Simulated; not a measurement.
BaAl4:

```xyz
5
Lattice="-2.2816 2.2816 5.6775 2.2816 -2.2816 5.6775 2.2816 2.2816 -5.6775" Properties=species:S:1:pos:R:3 pbc="T T T"
Ba    0.0000    0.0000    0.0000
Al    0.0000    0.0000    7.0395
Al    0.0000    0.0000    4.3156
Al    0.0000    2.2816    2.8388
Al    2.2816    0.0000    2.8388
```

The cell comes from a database or a generator and needn't be the stable form of this composition.

```yaml
Program: an electronic-structure code
Task: single point
Functional: PBE
Potentials_or_basis: built-in PAW
Cutoff: "420 eV (not typed: the program's choice for these potentials)"
k_mesh: 8 × 8 × 8
Occupations: fermi-dirac, width 0.05 eV
Spin: no spin polarisation
```

On this cell: pressure 0.1 GPa; largest force 0.127 eV/Å; band gap on the k mesh none (metal or under the smearing width).

The same run follows on a disturbed copy (atoms moved at random, drawn with an rms of 0.05 Å):

```
Ba Al
1.0
    -2.28164    2.28164    5.67754
     2.28164   -2.28164    5.67754
     2.28164    2.28164   -5.67754
Ba Al
1 4
Cartesian
  -0.0069 0.0454 0.0396
  -0.0014 0.0221 7.0270
  -0.0261 -0.0133 4.2772
  -0.0037 2.2670 2.8580
  2.2147 0.0160 2.8238
```

Question: What does the disturbed cell give?

Answer: The energy (extrapolated to zero smearing) moves by +4.0 meV/atom; pressure 0.2 GPa; largest force 0.409 eV/Å; band gap on the k mesh none (metal or under the smearing width).

Forces in eV/Å, atoms in the order of the input:
```
Ba  -0.054 -0.156 -0.133
Al   0.009  0.027 -0.125
Al  -0.137  0.048  0.382
Al  -0.001  0.039 -0.142
Al   0.182  0.042  0.018
```

Stress tensor (GPa, compression positive):
```
 0.16  0.01 -0.29
 0.01  0.48 -0.11
-0.29 -0.11 -0.08
```

Time and hardware: of two timed runs behind this (PBE single point; inputs of 5 atoms), the shorter took 3.8 s of wall time and the longer 18 s, on 2 threads of Arm Neoverse V2. Launch command: `dft run input.yaml --threads 2 --pin off --max-ram 5120MiB --backend cpu --events-out ev --progress --plain --runs-dir out`. The hosts were shared with other jobs. The program was a development build.
